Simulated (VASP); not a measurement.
The system is MnO.

```
CELL_PARAMETERS angstrom
0.00000 2.22200 2.22200
2.22200 0.00000 2.22200
2.22200 2.22200 0.00000
ATOMIC_POSITIONS crystal
Mn 0.00000 0.00000 0.00000
O 0.50000 0.50000 0.50000
```

Program: VASP 6.6.1. Alike in all runs: cell as given; cutoff (eV) 520.

**Question.** Order these runs on this cell by their pressure, lowest first.
A. level LDA+U; potentials or basis VASP PAW LDA potentials, release 64 (Mn_pv, O); spin collinear, random start; U Mn d U = 7 eV; k mesh 7 × 7 × 7; smearing gaussian 0.05 eV; further INCAR settings ALGO = Normal; EDIFF = 1e-07; mesh quality not flagged
B. level r2SCAN+U; potentials or basis VASP PAW PBE potentials, release 64 (Mn_pv, O); spin collinear, zero start; U Mn d U = 5 eV; k mesh 7 × 7 × 7; smearing gaussian 0.05 eV; further INCAR settings ALGO = Normal; EDIFF = 1e-06; mesh quality not flagged
C. level r2SCAN+U; potentials or basis VASP PAW PBE potentials, release 64 (Mn_pv, O); spin collinear, zero start; U Mn d U = 6 eV; k mesh 7 × 7 × 7; smearing gaussian 0.05 eV; further INCAR settings ALGO = Normal; EDIFF = 1e-06; mesh quality not flagged
D. level HSE03; potentials or basis VASP PAW PBE potentials, release 64 (Mn_pv, O); spin collinear, ferromagnetic start; k mesh 5 × 5 × 5; smearing fermi-dirac 0.05 eV; further INCAR settings ALGO = Normal; EDIFF = 1e-06; grid for exact exchange (PRECFOCK) Fast; mesh quality coarse

**Answer.** B (-28.6 GPa), C (-27.0 GPa), A (-3.2 GPa), D (2.0 GPa).

Caveats: some runs use coarse meshes; a cell with one magnetic atom can't hold antiferromagnetic order, which such compounds often take; the PAW data sets were made with another functional, which shifts forces and pressure a little (some runs); the pressure on the cell as given is tens of GPa (some runs).

Not every run made on this cell is shown here.

Wall time of the runs with 2 atoms in the input: LDA+U single point, 7 s on one MPI rank of Intel Xeon Platinum 8559C (Emerald Rapids); r2SCAN+U single point (2 runs), 25 to 32 s each on one MPI rank of Intel Xeon 6975P-C (Granite Rapids); HSE03 band structure, 42 min on one MPI rank of Intel Xeon Platinum 8259CL (Skylake/Cascade Lake). Launch command: `mpirun -np 1 vasp_std > vasp.out`. Each time covers all that its run computed. The hosts were shared with other jobs, which can slow a run.
